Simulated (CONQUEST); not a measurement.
## GaSb under changes of volume

One of the cells (28.625 Å³/atom); the others are scaled copies at fixed shape and fractional positions:

```
CELL_PARAMETERS angstrom
4.32608 0.00000 0.00000
0.00000 4.32608 0.00000
0.00000 0.00000 6.11800
ATOMIC_POSITIONS crystal
Sb 0.00000 0.50000 0.25000
Sb 0.50000 0.00000 0.75000
Ga 0.00000 0.00000 0.00000
Ga 0.50000 0.50000 0.50000
```

```yaml
Program: CONQUEST 1.3
Functional: LDA
Potentials_or_basis: PseudoDojo NC LDA, DZP, grid of 48 × 48 × 60 points
k_mesh: 6 × 6 × 5
Occupations: fermi-dirac, width 0.05 eV
Spin: no spin polarisation
```

| volume (Å³/atom) | energy over the lowest point (meV/atom) | pressure (GPa) |
| --- | --- | --- |
| 26.907 | 3.94 | 1.9 |
| 27.480 | 0.12 | 0.5 |
| 28.052 | 0.00 | -0.3 |
| 28.625 | ? | ? |
| 29.197 | 11.04 | -2.6 |
| 29.770 | 21.60 | -3.3 |
| 30.342 | 34.81 | -4.1 |

Q: What does the run at 28.625 Å³/atom give?

A: Energy over the lowest point 3.37 meV/atom; pressure -1.5 GPa.

Worked out: A Birch-Murnaghan fit of order 3 (a polynomial in V^(-2/3)) to the other rows has its minimum at 27.76 Å³/atom with B0 = V·E''(V) = 53 GPa (rough, since the energies scatter). It gives 3.87 meV/atom at 28.625 Å³/atom, against the run's 3.37, and -dE/dV = -1.6 GPa, against -1.5.

Energies are extrapolated to zero smearing.

Caveats: the basis of atomic orbitals isn't converged, which shifts pressures, moduli and gaps; the run breaks the cell's symmetry a little (some runs).

Time and hardware: 7 timed runs behind this (LDA equation of state) needed 47 to 53 s of wall time each (median 51 s), on one thread of AMD EPYC 9R14 (Zen 4). Launch command: `Conquest`. The hosts were shared with other jobs, which can slow a run.
